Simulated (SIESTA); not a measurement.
**WSeS under changes of volume**

One of the cells (35.367 Å³/atom); the others are scaled copies at fixed shape and fractional positions:

```
W Se S
1.0
     3.26934    0.00000    0.00000
    -1.63467    2.83133    0.00000
     0.00000    0.00000   22.92420
W Se S
2 2 2
Direct
  0.33333 0.66667 0.45132
  0.00000 0.00000 0.15055
  0.00000 0.00000 0.37720
  0.00000 0.00000 0.52538
  0.33333 0.66667 0.21810
  0.33333 0.66667 0.08305
```

- Program: SIESTA 5.4.2
- Functional: PBEsol
- Potentials or basis: PseudoDojo 0.4 standard (PBEsol files)
- Basis: DZP (energy shift 0.003 Ry; two zetas on semicore shells)
- Grid cutoff: 800 Ry
- Energy shift: 0.003 Ry
- k mesh: 9 × 9 × 2
- Occupations: fermi-dirac, width 0.05 eV
- Spin: no spin polarisation

```tsv
volume (Å³/atom)	energy over the lowest point (meV/atom)	gap on the mesh (eV)	largest force (eV/Å)
32.593	47.48	1.05	2.125
33.286	?	?	?
33.980	6.93	0.91	1.231
35.367	0.00	0.79	0.468
36.060	7.03	0.73	0.381
36.754	20.10	0.68	0.681
```

Question: What does the run at 33.286 Å³/atom give?

Answer: Energy over the lowest point 22.50 meV/atom; gap on the mesh 0.98 eV; largest force 1.657 eV/Å.

Worked out: A Birch-Murnaghan fit of order 3 (a polynomial in V^(-2/3)) to the other rows has its minimum at 34.99 Å³/atom with B0 = V·E''(V) = 83 GPa and B' = 4.5 at fixed shape and positions, which overstates the stiffness. It gives 22.54 meV/atom at 33.286 Å³/atom, against the run's 22.50. A straight line through the other rows of the gap, of slope -3.09 eV per unit of ln V (its deformation potential), gives 0.98 eV, against the run's 0.98.

Energies are extrapolated to zero smearing.

Caveats: short orbitals over semicore shells can move pressures by several GPa; spin-orbit coupling is left out, which moves the levels of the heavy elements; the basis of atomic orbitals isn't converged, which shifts pressures, moduli and gaps.

A mesh can miss the band edges.

Timing: 6 timed runs behind this (PBEsol single point; inputs of 6 atoms) took 85 to 88 s of wall time each (median 88 s), on one thread of Intel Xeon 6975P-C (Granite Rapids). Launch command of the longest: `siesta < WSeS.fdf > WSeS.out 2>&1`. The hosts were shared with other jobs.
